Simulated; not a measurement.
PtTe

Level of theory: DFT, r²SCAN, scalar-relativistic, collinear spin; plane waves to 500 eV with PAW datasets, Γ-centred 10×10×10 mesh, 0.05 eV Gaussian smearing. The datasets are the program's generated set soft_2.

```
Te Pt
1.0
     1.98606    1.14665    6.91285
    -1.98606    1.14665    6.91285
     0.00000   -2.29331    6.91285
Te Pt
2 2
Direct
  0.59578 0.59578 0.59578
  0.40422 0.40422 0.40422
  0.86936 0.86936 0.86936
  0.13064 0.13064 0.13064
```

The chain of runs began from a cell as deposited in COD, expanded in volume. Of that entry: the entry's cell lengths or inner coordinates differ somewhat from later room-temperature determinations.

Magnetic state: non-magnetic, site spin moments none.

The run above is the reference. The same cell was run again with other input settings; several of them aren't fit for production, so the rows show the settings' effect and aren't properties of the material.

| keys changed | outcome | ΔE (meV/atom) | P (GPa) | gap on the mesh (eV) | cell moment (μB) | largest force component (eV/Å) | SCF iterations | rough core-seconds | new warnings |
| --- | --- | --- | --- | --- | --- | --- | --- | --- | --- |
| none (reference) | converged | 0.0 | 0.0 | metal | 0.00 | 0.005 | – | – | – |
| basis.ecutwfc: 500 → "250 eV" | converged | 1281.0 | 0.9 | metal | 0.00 | 0.343 | 19 | 70 | cutoff below recommended |
| scf.occupations.method: "gaussian" → "methfessel_paxton"; scf.occupations.width: 0.05 → 0.01 | converged | 0.0 | 0.0 | metal | 0.00 | 0.007 | 19 | 280 | – |
| scf.lower_state_search: "standard" | converged | 0.0 | 0.0 | metal | 0.00 | 0.005 | 23 | 290 | – |
| scf.mixing.preconditioner: "ldos"; scf.algorithm: "density_mixing" | converged | 0.0 | 0.0 | metal | 0.00 | 0.005 | 13 | 160 | – |

ΔE is the energy with the smearing extrapolated to zero. It is left out where the change alters the Hamiltonian or the spin treatment. The varied runs start from atomic densities (corrected by the program's trained start where that serves), with the default search for lower states unless a row changes it.

(1) What happens with these changes: kpoints.mp_grid.shift: [0.5, 0.5, 0.5]?

Answer:

(1) outcome converged, ΔE (meV/atom) 0.0, P (GPa) 0.0, gap on the mesh (eV) metal, cell moment (μB) 0.00, largest force component (eV/Å) 0.014, SCF iterations 19, rough core-seconds 190.

1 further run (cut off, refused for memory, with changed atoms or starts, or in doubt) is left out.

Of the reference: Scalar-relativistic only: spin–orbit splittings of the heavy atoms' levels are missing. The structure is layered, and this functional has no dispersion term, so the layers' spacing is poorly fixed, often too long, and so is what hangs on it. The relaxed cell is 4 % larger in volume than the cell of this structure in the Crystallography Open Database (22.65 Å³/atom, 1990).

Hardware used for the timed runs behind this: 4 threads of Arm Neoverse V2. The hosts were shared, and the program was a development build.
